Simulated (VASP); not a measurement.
The system is CsAuBr3.

```xyz
10
Lattice="-3.8796 3.8796 5.6540 3.8796 -3.8796 5.6540 3.8796 3.8796 -5.6540" Properties=species:S:1:pos:R:3 pbc="T T T"
Cs    0.0000    3.8796    2.8270
Cs    3.8796    0.0000    2.8270
Au    0.0000    0.0000    0.0000
Au    0.0000    0.0000    5.6540
Br    1.7225    1.7225    0.0000
Br    2.1571   -2.1571    5.6540
Br    2.1571    2.1571    5.6540
Br   -2.1571    2.1571    5.6540
Br    0.0000    0.0000    8.0535
Br    0.0000    0.0000    3.2544
```

| Item | Value |
| --- | --- |
| Program | VASP 6.6.1 |
| Task | relaxation of cell and atoms |
| Functional | PBEsol |
| Potentials or basis | VASP PAW PBE potentials, release 64 (Cs_sv, Au, Br) |
| Cutoff | 600 eV |
| k mesh | 6 × 6 × 6 |
| Occupations | gaussian, width 0.03 eV |
| Spin | no spin polarisation |

At the start: pressure 0.5 GPa; volume 34.04 Å³/atom.

Question: Where does the relaxation end?

Answer: Over 10 steps the energy falls by 7.9 meV/atom and the volume is 32.99 Å³/atom (-3.1 %); space group I4/mmm (No. 139, to 0.05 Å).

The path:
| step | energy change (eV) | largest force (eV/Å) | pressure (GPa) | volume (Å³) |
| --- | --- | --- | --- | --- |
| 1 | 0.0000 | 0.5074 | 0.49 | 340.40 |
| 2 | -0.0324 | 0.1259 | -0.46 | 345.52 |
| 3 | -0.0325 | 0.1402 | -0.42 | 345.30 |
| 4 | -0.0481 | 0.1157 | -0.33 | 342.09 |
| 5 | -0.0748 | 0.1335 | 0.00 | 332.94 |
| 6 | -0.0766 | 0.1704 | 0.18 | 329.28 |
| 7 | -0.0767 | 0.0925 | -0.14 | 329.60 |
| 8 | -0.0789 | 0.0333 | 0.02 | 329.44 |
| 9 | -0.0792 | 0.0216 | 0.00 | 329.68 |
| 10 | -0.0793 | 0.0083 | -0.02 | 329.94 |

Final structure:
```
Cs Au Br
1.0
    -3.82314    3.82314    5.64334
     3.82314   -3.82314    5.64334
     3.82314    3.82314   -5.64334
Cs Au Br
2 2 6
Direct
  0.75000 0.25000 0.50000
  0.25000 0.75000 0.50000
  0.00000 0.00000 0.00000
  0.50000 0.50000 0.00000
  0.23015 0.23015 0.46030
  0.23015 0.76985 0.00000
  0.76985 0.76985 0.53970
  0.76985 0.23015 0.00000
  0.71593 0.71593 0.00000
  0.28407 0.28407 0.00000
```

Caveat: the PAW data sets were made with another functional, which shifts forces and pressure a little.

Time and hardware: the PBEsol cell relaxation behind this (10 atoms in its input) took 20 min on 2 MPI ranks of Intel Xeon 6975P-C (Granite Rapids). Launch command: `mpirun -np 2 vasp_std > vasp.out`. The host was shared with other jobs.
